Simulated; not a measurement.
Set up this calculation, as the native input.

```
Task                                : band structure
Functional                          : PBE
Potentials or basis                 : built-in PAW
Cutoff                              : 420 eV (not typed: the program's choice for these potentials)
k mesh                              : 8 × 8 × 5
Occupations                         : fermi-dirac, width 0.05 eV
Spin                                : no spin polarisation
Path                                : [["G", "M", "K", "G", "A", "L", "H", "A"], ["L", "M"], ["K", "H"]]
Points for each segment of the path : 14
```

The system is Te2Pd.

```xyz
3
Lattice="4.0280 0.0000 0.0000 -2.0140 3.4884 0.0000 0.0000 0.0000 5.1180" Properties=species:S:1:pos:R:3 pbc="T T T"
Te    0.0000    2.3256    1.2795
Te    2.0140    1.1628    3.8385
Pd    0.0000    0.0000    0.0000
```

One way to write it, as run:

input.yaml

```yaml
crystal:
  lattice:
    - [4.02799991, 0.0, 0.0]
    - [-2.01399995, 3.48835025, 0.0]
    - [0.0, 0.0, 5.11800006]
  atoms:
    - { symbol: Te, position: [0.3333333333, 0.6666666667, 0.25] }
    - { symbol: Te, position: [0.6666666667, 0.3333333333, 0.75] }
    - { symbol: Pd, position: [0.0, 0.0, 0.0] }
hamiltonian:
  xc: pbe
  pseudopotentials: { kind: paw }
kpoints:
  mp_grid: { grid: [8, 8, 5] }
  band_path:
    path:
      - [[0.0, 0.0, 0.0], [0.5, 0.0, 0.0], [0.3333333333, 0.3333333333, 0.0], [0.0, 0.0, 0.0], [0.0, 0.0, 0.5], [0.5, 0.0, 0.5], [0.3333333333, 0.3333333333, 0.5], [0.0, 0.0, 0.5]]
      - [[0.5, 0.0, 0.5], [0.5, 0.0, 0.0]]
      - [[0.3333333333, 0.3333333333, 0.0], [0.3333333333, 0.3333333333, 0.5]]
    npoints: 14
scf:
  occupations: { method: fermi_dirac, width: 0.05 }
  n_extra_bands: 7
output:
  forces: true
  stress: true
  eigenvalues: true
  fatbands: false
```

Potentials or basis: built-in PAW.

Run with:

```sh
$ dft run input.yaml --threads 2 --pin off --max-ram 5632MiB --backend cpu --events-out ev --progress --plain --runs-dir out
```

Results of the run:

```yaml
Pressure: 7.5 GPa
Largest_force: 1.002 eV/Å
Band_gap_on_the_k_mesh: none (metal or under the smearing width)
```

Caveat: spin-orbit coupling is left out, which moves the levels of the heavy elements; forces of over 1 eV/Å show positions far from the minimum, so gaps and moduli don't describe the material at rest.

Run time: 5 s on 2 threads of Arm Neoverse V2, on a shared host, peak memory 0.39 GiB.
